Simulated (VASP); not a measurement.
Input of a VASP 6.6.1 run:

Contents of POSCAR:

```
SiC
1.0
    0.0000000000      2.1790000000      2.1790000000
    2.1790000000      0.0000000000      2.1790000000
    2.1790000000      2.1790000000      0.0000000000
Si C
1 1
Direct
    0.0000000000      0.0000000000      0.0000000000
    0.7500000000      0.7500000000      0.7500000000
```

The input INCAR.step1:

```
SYSTEM = SiC
  ALGO = Normal
  EDIFF = 1E-6
  ENCUT = 900
  GGA = PE
  ISIF = 2
  ISMEAR = -1
  LASPH = .True.
  LCHARG = .True.
  LREAL = .False.
  LWAVE = .False.
  NELM = 80
  PREC = Accurate
  SIGMA = 0.05
```

KPOINTS.step1

```
k-points
0
Gamma
  10 10 10
  0 0 0
```

INCAR.step2

```
SYSTEM = SiC
  ALGO = Normal
  EDIFF = 1E-6
  ENCUT = 900
  GGA = PE
  ICHARG = 11
  ISIF = 2
  ISMEAR = 0
  LASPH = .True.
  LCHARG = .False.
  LREAL = .False.
  LWAVE = .False.
  NELM = 80
  PREC = Accurate
  SIGMA = 0.05
```

KPOINTS.step2

```
path GXWKGLUWLK,UX
20
line-mode
reciprocal
 0.0000000000  0.0000000000  0.0000000000  G
 0.5000000000  0.0000000000  0.5000000000  X

 0.5000000000  0.0000000000  0.5000000000  X
 0.5000000000  0.2500000000  0.7500000000  W

 0.5000000000  0.2500000000  0.7500000000  W
 0.3750000000  0.3750000000  0.7500000000  K

 0.3750000000  0.3750000000  0.7500000000  K
 0.0000000000  0.0000000000  0.0000000000  G

 0.0000000000  0.0000000000  0.0000000000  G
 0.5000000000  0.5000000000  0.5000000000  L

 0.5000000000  0.5000000000  0.5000000000  L
 0.6250000000  0.2500000000  0.6250000000  U

 0.6250000000  0.2500000000  0.6250000000  U
 0.5000000000  0.2500000000  0.7500000000  W

 0.5000000000  0.2500000000  0.7500000000  W
 0.5000000000  0.5000000000  0.5000000000  L

 0.5000000000  0.5000000000  0.5000000000  L
 0.3750000000  0.3750000000  0.7500000000  K

 0.6250000000  0.2500000000  0.6250000000  U
 0.5000000000  0.0000000000  0.5000000000  X
```

Potentials or basis: VASP PAW PBE potentials, release 64 (Si, C).

Command:

```sh
$ cat potpaw_PBE.64/Si/POTCAR potpaw_PBE.64/C/POTCAR > POTCAR
$ cp INCAR.step1 INCAR
$ cp KPOINTS.step1 KPOINTS
$ mpirun -np 1 vasp_std > vasp.out
$ cp INCAR.step2 INCAR
$ cp KPOINTS.step2 KPOINTS
$ mpirun -np 1 vasp_std > vasp.out
```

What does it give for the band gap along the path?

1.36 eV, indirect (least direct gap 4.54 eV).

Estimate the band gap on the k mesh.

1.36 eV, indirect (least direct gap 4.54 eV).

Levels at the corners of the path, in eV from the valence-band top:
| point | band 2 | band 3 | band 4 | band 5 | band 6 | band 7 |
| --- | --- | --- | --- | --- | --- | --- |
| Γ | 0.00 | 0.00 | 0.00 | 6.23 | 7.31 | 7.31 |
| X | -7.79 | -3.18 | -3.18 | 1.36 | 4.32 | 14.04 |
| X | -7.79 | -3.18 | -3.18 | 1.36 | 4.32 | 14.04 |
| W | -7.02 | -4.99 | -4.68 | 5.21 | 9.45 | 9.46 |
| W | -7.02 | -4.99 | -4.68 | 5.21 | 9.45 | 9.46 |
| K | -7.27 | -5.54 | -2.59 | 3.11 | 7.77 | 11.85 |
| K | -7.27 | -5.54 | -2.59 | 3.11 | 7.77 | 11.85 |
| Γ | 0.00 | 0.00 | 0.00 | 6.23 | 7.31 | 7.31 |
| Γ | 0.00 | 0.00 | 0.00 | 6.23 | 7.31 | 7.31 |
| L | -8.53 | -1.05 | -1.05 | 5.44 | 7.23 | 7.23 |
| L | -8.53 | -1.05 | -1.05 | 5.44 | 7.23 | 7.23 |
| U | -7.27 | -5.54 | -2.59 | 3.11 | 7.77 | 11.85 |
| U | -7.27 | -5.54 | -2.59 | 3.11 | 7.77 | 11.85 |
| W | -7.02 | -4.99 | -4.68 | 5.21 | 9.45 | 9.46 |
| W | -7.02 | -4.99 | -4.68 | 5.21 | 9.45 | 9.46 |
| L | -8.53 | -1.05 | -1.05 | 5.44 | 7.23 | 7.23 |
| L | -8.53 | -1.05 | -1.05 | 5.44 | 7.23 | 7.23 |
| K | -7.27 | -5.54 | -2.59 | 3.11 | 7.77 | 11.85 |
| U | -7.27 | -5.54 | -2.59 | 3.11 | 7.77 | 11.85 |
| X | -7.79 | -3.18 | -3.18 | 1.36 | 4.32 | 14.04 |

Caveat: the log is that of the step along the path at fixed density, whose energy, stress, charges and moments have no meaning.

**Measured values to compare with.**

From “Insight into the structural, elastic and electronic properties of a new orthorhombic 6O-SiC polytype”, 2020, pmc:7200658, for a bulk crystal of SiC: band gap 2.4 eV (indirect).

Against the measured gap of SiC, 2.4 eV (indirect; quoted in “Insight into the structural, elastic and electronic properties of a new orthorhombic 6O-SiC polytype”, 2020, pmc:7200658), the calculated 1.36 eV is off by -1.04 eV. The value is that of PBE, without temperature or zero-point motion. Semilocal functionals fall short of measured gaps as a rule.

Timing: the PBE band structure behind this (2 atoms in its input) took 58 s (wall time) on one MPI rank of Intel Xeon Platinum 8259CL (Skylake/Cascade Lake). The host was shared with other jobs.
